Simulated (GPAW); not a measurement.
# ZnS (F-43m) in GPAW: a series of runs, part 2 of 2

GPAW 26.7.0. Earlier steps stand in the parts before.

## 3. Relaxation of cell and atoms, PBE

run.py

```python
from ase.filters import FrechetCellFilter
from ase.io import read, write
from ase.optimize import BFGS
from gpaw import GPAW, PW

atoms = read('POSCAR')

calc = GPAW(mode=PW(600),
            xc='PBE',
            kpts={'size': (9, 9, 9), 'gamma': True},
            occupations={'name': 'fermi-dirac', 'width': 0.05},
            nbands=18,
            convergence={'density': 1e-05, 'forces': 0.0001},
            maxiter=150,
            txt='gpaw.txt')
atoms.calc = calc
opt = BFGS(FrechetCellFilter(atoms), trajectory='relax.traj', logfile='-')
done = opt.run(fmax=0.02, steps=100)
calc.write('gs.gpw')
write('result.traj', atoms)
print('Converged:', done)
print('Cell:', atoms.cell.cellpar().round(4))
print('Volume:', round(atoms.get_volume(), 4))
print(atoms.get_scaled_positions().round(5))
```

POSCAR

```
ZnS
1.0
    0.0000000000      2.7020000000      2.7020000000
    2.7020000000      0.0000000000      2.7020000000
    2.7020000000      2.7020000000      0.0000000000
Zn S
1 1
Direct
    0.7500000000      0.7500000000      0.7500000000
    0.0000000000      0.0000000000      0.0000000000
```

Potentials or basis: GPAW PAW data sets (gpaw-data 1.2.1), pw.

Command:

```console
$ OMP_NUM_THREADS=1 python run.py
```

gpaw.txt:

```text
__  _  _
 | _ |_)|_||  |
 |__||  | ||/\| - 26.7.0

Input parameters:
  mode=PW(ecut=600.0),
  convergence={'density': 1e-05, 'forces': 0.0001},
  kpts=MonkhorstPack(size=(9, 9, 9), gamma=True),
  maxiter=150,
  nbands=18,
  occupations=Occupations(name='fermi-dirac', width=0.05),
  xc=XC(name='PBE')

Diagonalizing LCAO Hamiltonian
Converting LCAO to pw mode

                    Zn

       S

Atoms  # Å, Bohr magnetons
|   | symbol |        x |        y |        z |    initial magnetic moments |
|---|--------|----------|----------|----------|-----------------------------|
| 0 |     Zn | 4.053000 | 4.053000 | 4.053000 | ( 0.0000,  0.0000,  0.0000) |
| 1 |      S | 0.000000 | 0.000000 | 0.000000 | ( 0.0000,  0.0000,  0.0000) |

Unit cell  # Å
| periodic |        x |        y |        z |  lengths |    angles |
|----------|----------|----------|----------|----------|-----------|
|      yes | 0.000000 | 2.702000 | 2.702000 | 3.821205 | 60.000000 |
|      yes | 2.702000 | 0.000000 | 2.702000 | 3.821205 | 60.000000 |
|      yes | 2.702000 | 2.702000 | 0.000000 | 3.821205 | 60.000000 |

Number of symmetries: 24
Symmetry operations  # r_c * U_cc + t_c -> r_c
|    | kind |            matrix            |
|----|------|------------------------------|
|  0 |  E   |  1, 0, 0,  0, 1, 0,  0, 0, 1 |
|  1 |  σ   |  1, 0, 0,  0, 0, 1,  0, 1, 0 |
|  2 |  σ   |  1, 0,-1,  0, 1,-1,  0, 0,-1 |
|  3 |  C3  |  1, 0,-1,  0, 0,-1,  0, 1,-1 |
|  4 |  C3  |  1,-1, 0,  0,-1, 1,  0,-1, 0 |
|  5 |  σ   |  1,-1, 0,  0,-1, 0,  0,-1, 1 |
|  6 |  σ   |  0, 1, 0,  1, 0, 0,  0, 0, 1 |
|  7 |  C3  |  0, 1, 0,  0, 0, 1,  1, 0, 0 |
|  8 |  C2  |  0, 1,-1,  1, 0,-1,  0, 0,-1 |
[... 209 lines left out ...]
Stress tensor  # eV/Ang^3
|         x |         y |         z |
|-----------|-----------|-----------|
| -0.010136 |  0.000000 |  0.000000 |
|  0.000000 | -0.010136 |  0.000000 |
|  0.000000 |  0.000000 | -0.010136 |

Forces  # eV/Ang
|       x |        y |        z |
|---------|----------|----------|
| 0.00000 | -0.00000 | -0.00000 |  # Zn   0
| 0.00000 |  0.00000 |  0.00000 |  # S    1

Interpolating wave functions to new cell

                    Zn

       S

Atoms  # Å, Bohr magnetons
|   | symbol |         x |        y |        z |    initial magnetic moments |
|---|--------|-----------|----------|----------|-----------------------------|
| 0 |     Zn |  4.058793 | 4.058793 | 4.058793 | ( 0.0000,  0.0000,  0.0000) |
| 1 |      S | -0.000000 | 0.000000 | 0.000000 | ( 0.0000,  0.0000,  0.0000) |

Unit cell  # Å
| periodic |         x |         y |         z |  lengths |    angles |
|----------|-----------|-----------|-----------|----------|-----------|
|      yes | -0.000000 |  2.705862 |  2.705862 | 3.826666 | 60.000000 |
|      yes |  2.705862 | -0.000000 |  2.705862 | 3.826666 | 60.000000 |
|      yes |  2.705862 |  2.705862 | -0.000000 | 3.826666 | 60.000000 |

Number of symmetries: 24
Symmetry operations  # r_c * U_cc + t_c -> r_c
|    | kind |            matrix            |
|----|------|------------------------------|
|  0 |  E   |  1, 0, 0,  0, 1, 0,  0, 0, 1 |
|  1 |  σ   |  1, 0, 0,  0, 0, 1,  0, 1, 0 |
|  2 |  σ   |  1, 0,-1,  0, 1,-1,  0, 0,-1 |
|  3 |  C3  |  1, 0,-1,  0, 0,-1,  0, 1,-1 |
|  4 |  C3  |  1,-1, 0,  0,-1, 1,  0,-1, 0 |
|  5 |  σ   |  1,-1, 0,  0,-1, 0,  0,-1, 1 |
|  6 |  σ   |  0, 1, 0,  1, 0, 0,  0, 0, 1 |
|  7 |  C3  |  0, 1, 0,  0, 0, 1,  1, 0, 0 |
|  8 |  C2  |  0, 1,-1,  1, 0,-1,  0, 0,-1 |
[... 207 lines left out ...]
Stress tensor  # eV/Ang^3
|         x |         y |         z |
|-----------|-----------|-----------|
| -0.008088 | -0.000000 | -0.000000 |
| -0.000000 | -0.008088 |  0.000000 |
| -0.000000 |  0.000000 | -0.008088 |

Forces  # eV/Ang
|        x |        y |        z |
|----------|----------|----------|
| -0.00000 | -0.00000 | -0.00000 |  # Zn   0
|  0.00000 |  0.00000 |  0.00000 |  # S    1

Interpolating wave functions to new cell

                    Zn

       S

Atoms  # Å, Bohr magnetons
|   | symbol |        x |        y |        z |    initial magnetic moments |
|---|--------|----------|----------|----------|-----------------------------|
| 0 |     Zn | 4.082252 | 4.082252 | 4.082252 | ( 0.0000,  0.0000,  0.0000) |
| 1 |      S | 0.000000 | 0.000000 | 0.000000 | ( 0.0000,  0.0000,  0.0000) |

Unit cell  # Å
| periodic |         x |        y |        z |  lengths |    angles |
|----------|-----------|----------|----------|----------|-----------|
|      yes | -0.000000 | 2.721502 | 2.721502 | 3.848784 | 60.000000 |
|      yes |  2.721502 | 0.000000 | 2.721502 | 3.848784 | 60.000000 |
|      yes |  2.721502 | 2.721502 | 0.000000 | 3.848784 | 60.000000 |

Number of symmetries: 24
Symmetry operations  # r_c * U_cc + t_c -> r_c
|    | kind |            matrix            |
|----|------|------------------------------|
|  0 |  E   |  1, 0, 0,  0, 1, 0,  0, 0, 1 |
|  1 |  σ   |  1, 0, 0,  0, 0, 1,  0, 1, 0 |
|  2 |  σ   |  1, 0,-1,  0, 1,-1,  0, 0,-1 |
|  3 |  C3  |  1, 0,-1,  0, 0,-1,  0, 1,-1 |
|  4 |  C3  |  1,-1, 0,  0,-1, 1,  0,-1, 0 |
|  5 |  σ   |  1,-1, 0,  0,-1, 0,  0,-1, 1 |
|  6 |  σ   |  0, 1, 0,  1, 0, 0,  0, 0, 1 |
|  7 |  C3  |  0, 1, 0,  0, 0, 1,  1, 0, 0 |
|  8 |  C2  |  0, 1,-1,  1, 0,-1,  0, 0,-1 |
[... 208 lines left out ...]
Stress tensor  # eV/Ang^3
|         x |         y |         z |
|-----------|-----------|-----------|
| -0.000206 | -0.000000 | -0.000000 |
| -0.000000 | -0.000206 |  0.000000 |
| -0.000000 |  0.000000 | -0.000206 |

Forces  # eV/Ang
|       x |        y |       z |
|---------|----------|---------|
| 0.00000 |  0.00000 | 0.00000 |  # Zn   0
| 0.00000 | -0.00000 | 0.00000 |  # S    1

# Writing to gs.gpw (mode='')
```

Results:

```yaml
Free_energy: -6.9280 eV
Relaxed_volume: 20.16 Å³/atom
Relaxed_cell: a = 3.849 Å, b = 3.849 Å, c = 3.849 Å, α = 60.00°, β = 60.00°, γ = 60.00°
Space_group_after_relaxing_to_0.05_Å: F-43m (No. 216)
Energy_gained_by_relaxing: 2.3 meV/atom
Ionic_steps: 3
Pressure_after_relaxing: 0.0 GPa
Band_gap_on_the_k_mesh: 2.01 eV, direct
```

Step by step:
| step | energy change (eV) | largest force (eV/Å) | pressure (GPa) | volume (Å³) |
| --- | --- | --- | --- | --- |
| 1 | 0.0000 | 0.0000 | 1.62 | 39.45 |
| 2 | -0.0016 | 0.0000 | 1.30 | 39.62 |
| 3 | -0.0047 | 0.0000 | 0.03 | 40.31 |

Final structure:
```
Zn S
1.0
     0.00000    2.72150    2.72150
     2.72150    0.00000    2.72150
     2.72150    2.72150    0.00000
Zn S
1 1
Direct
  0.75000 0.75000 0.75000
  0.00000 0.00000 0.00000
```

Caveat: the real-space grid changes only in steps as the cell moves.

## 4. Relaxation of cell and atoms, LDA

run.py, as its differences from that of step 3:

```diff
@@ -1,3 +1,4 @@
+from ase import Atoms
 from ase.filters import FrechetCellFilter
-from ase.io import read, write
+from ase.io import write
 from ase.optimize import BFGS
@@ -5,6 +6,12 @@
 
-atoms = read('POSCAR')
+atoms = Atoms(['Zn', 'S'],
+              cell=[[0.0, 2.702, 2.702],
+                    [2.702, 0.0, 2.702],
+                    [2.702, 2.702, 0.0]],
+              scaled_positions=[[0.75, 0.75, 0.75],
+                                [0.0, 0.0, 0.0]],
+              pbc=True)
 
 calc = GPAW(mode=PW(600),
-            xc='PBE',
+            xc='LDA',
             kpts={'size': (9, 9, 9), 'gamma': True},
@@ -17,3 +24,3 @@
 opt = BFGS(FrechetCellFilter(atoms), trajectory='relax.traj', logfile='-')
-done = opt.run(fmax=0.02, steps=100)
+done = opt.run(fmax=0.05, steps=100)
 calc.write('gs.gpw')
```

Potentials or basis: the program's PAW data sets (release 1.2.1) made for this functional, pw.

Command:

```console
$ OMP_NUM_THREADS=1 python run.py
```

The run converged. Its results:

- Free energy: -8.3150 eV
- Relaxed volume: 18.40 Å³/atom
- Relaxed cell: a = 3.733 Å, b = 3.733 Å, c = 3.733 Å, α = 60.00°, β = 60.00°, γ = 60.00°
- Space group after relaxing (to 0.05 Å): F-43m (No. 216)
- Energy gained by relaxing: 19.7 meV/atom
- Ionic steps: 3
- Pressure after relaxing: 0.4 GPa
- Band gap on the k mesh: 2.17 eV, direct

Step by step:
```csv
step,energy change (eV),largest force (eV/Å),pressure (GPa),volume (Å³)
1,0.0000,0.0000,-4.92,39.45
2,-0.0141,0.0000,-4.05,38.95
3,-0.0393,0.0000,0.40,36.80
```

Final structure:
```
Zn S
1.0
     0.00000    2.63995    2.63995
     2.63995    0.00000    2.63995
     2.63995    2.63995    0.00000
Zn S
1 1
Direct
  0.75000 0.75000 0.75000
  0.00000 0.00000 0.00000
```

Levels at points of the mesh, in eV from the valence-band top:
| k point | band 6 | band 7 | band 8 | band 9 | band 10 | band 11 | band 12 | band 13 |
| --- | --- | --- | --- | --- | --- | --- | --- | --- |
| (0.00, 0.00, 0.00) | -6.20 | 0.00 | 0.00 | 0.00 | 2.17 | 6.16 | 6.16 | 6.16 |

Caveat: the real-space grid changes only in steps as the cell moves.

## 5. Relaxation of cell and atoms, PBEsol, target pressure 1 GPa, at which the enthalpy is minimised

run.py

```python
from ase.filters import FrechetCellFilter
from ase.io import read, write
from ase.optimize import BFGS
from ase.units import GPa
from gpaw import GPAW, PW, setup_paths

setup_paths.insert(0, '.')

atoms = read('ZnS.xyz')

calc = GPAW(mode=PW(600),
            xc='PBEsol',
            kpts={'size': (9, 9, 9), 'gamma': True},
            occupations={'name': 'fermi-dirac', 'width': 0.05},
            nbands=18,
            convergence={'density': 1e-05, 'forces': 0.0001},
            maxiter=150,
            txt='gpaw.txt')
atoms.calc = calc
opt = BFGS(FrechetCellFilter(atoms, scalar_pressure=1 * GPa), trajectory='relax.traj', logfile='-')
done = opt.run(fmax=0.01, steps=100)
calc.write('gs.gpw')
write('result.traj', atoms)
print('Converged:', done)
print('Cell:', atoms.cell.cellpar().round(4))
print('Volume:', round(atoms.get_volume(), 4))
print(atoms.get_scaled_positions().round(5))
```

ZnS.xyz

```xyz
2
Lattice="0.0000000000 2.7020000000 2.7020000000 2.7020000000 0.0000000000 2.7020000000 2.7020000000 2.7020000000 0.0000000000" Properties=species:S:1:pos:R:3 pbc="T T T"
Zn     4.0530000000      4.0530000000      4.0530000000
S      0.0000000000      0.0000000000      0.0000000000
```

Potentials or basis: PAW data sets generated in the run's folder for this functional, pw.

Command:

```console
$ gpaw-setup -f PBEsol S Zn
$ OMP_NUM_THREADS=1 python run.py
```

Results (log left out):

- Free energy: -7.6600 eV
- Relaxed volume: 18.97 Å³/atom
- Relaxed cell: a = 3.772 Å, b = 3.772 Å, c = 3.772 Å, α = 60.00°, β = 60.00°, γ = 60.00°
- Space group after relaxing (to 0.05 Å): F-43m (No. 216)
- Energy change on relaxing (the enthalpy is what falls): -2.3 meV/atom
- Ionic steps: 4
- Pressure after relaxing: 1.0 GPa
- Band gap on the k mesh: 2.14 eV, direct

Step by step:
| step | energy change (eV) | largest force (eV/Å) | pressure (GPa) | volume (Å³) |
| --- | --- | --- | --- | --- |
| 1 | 0.0000 | 0.0000 | -1.99 | 39.45 |
| 2 | -0.0032 | 0.0000 | -1.43 | 39.14 |
| 3 | -0.0042 | 0.0000 | 1.12 | 37.89 |
| 4 | -0.0046 | 0.0000 | 1.00 | 37.95 |

Final structure:
```yaml
crystal:
  lattice:
    - [0.00000, 2.66722, 2.66722]
    - [2.66722, 0.00000, 2.66722]
    - [2.66722, 2.66722, 0.00000]
  atoms:
    - { symbol: Zn, position: [0.75000, 0.75000, 0.75000] }
    - { symbol: S, position: [0.00000, 0.00000, 0.00000] }
```

Levels at points of the mesh, in eV from the valence-band top:
```tsv
k point	band 5	band 6	band 7	band 8	band 9	band 10	band 11	band 12	band 13	band 14
(0.00, 0.00, 0.00)	-5.98	-5.98	0.00	0.00	0.00	2.14	6.24	6.24	6.24	11.60
```

Caveat: the real-space grid changes only in steps as the cell moves. PBEsol gaps usually lie below the measured ones, often by a third to a half.

## 6. Overview

| task | level | potentials or basis | cell | smearing | optimizer | fmax | max steps | convergence | target pressure | gap on the mesh (eV) | pressure (GPa) | relaxed volume (Å³/atom) |
| --- | --- | --- | --- | --- | --- | --- | --- | --- | --- | --- | --- | --- |
| single point | PBE | GPAW PAW data sets (gpaw-data 1.2.1), pw | as given | gaussian 0.011 eV | - | - | - | - | - | 2.10 | 1.6 | - |
| relaxation of cell and atoms | PBE | GPAW PAW data sets (gpaw-data 1.2.1), pw | relaxed | fermi-dirac 0.05 eV | BFGS | 0.02 eV/Å | 100 | density=1e-05 forces=0.0001 | - | 2.01 | 0.0 | 20.16 |
| relaxation of cell and atoms | LDA | the program's PAW data sets (release 1.2.1) made for this functional, pw | relaxed | fermi-dirac 0.05 eV | BFGS | 0.05 eV/Å | 100 | density=1e-05 forces=0.0001 | - | 2.17 | 0.4 | 18.40 |
| relaxation of cell and atoms | PBEsol | PAW data sets generated in the run's folder for this functional, pw | relaxed to 1 GPa | fermi-dirac 0.05 eV | BFGS | 0.01 eV/Å | 100 | density=1e-05 forces=0.0001 | 1 GPa | 2.14 | 1.0 | - |

Alike in all rows: no spin polarisation; k mesh 9 × 9 × 9; cutoff (eV) 600.

Caveats: the real-space grid changes only in steps as the cell moves (some runs).

Absolute energies hang on the potentials; compare differences alone.

## 7. How close it comes

Step 2. Measured gap of ZnS: 3.85 eV (direct; 19 K; quoted in “Electronic, vibrational, and thermodynamic properties of ZnS (zincblende and rocksalt structure)”, 2009, arxiv:0911.5022). This calculation gives 2.10 eV (-1.75 eV). The value is that of PBE, without temperature or zero-point motion. Semilocal functionals fall short of measured gaps as a rule.
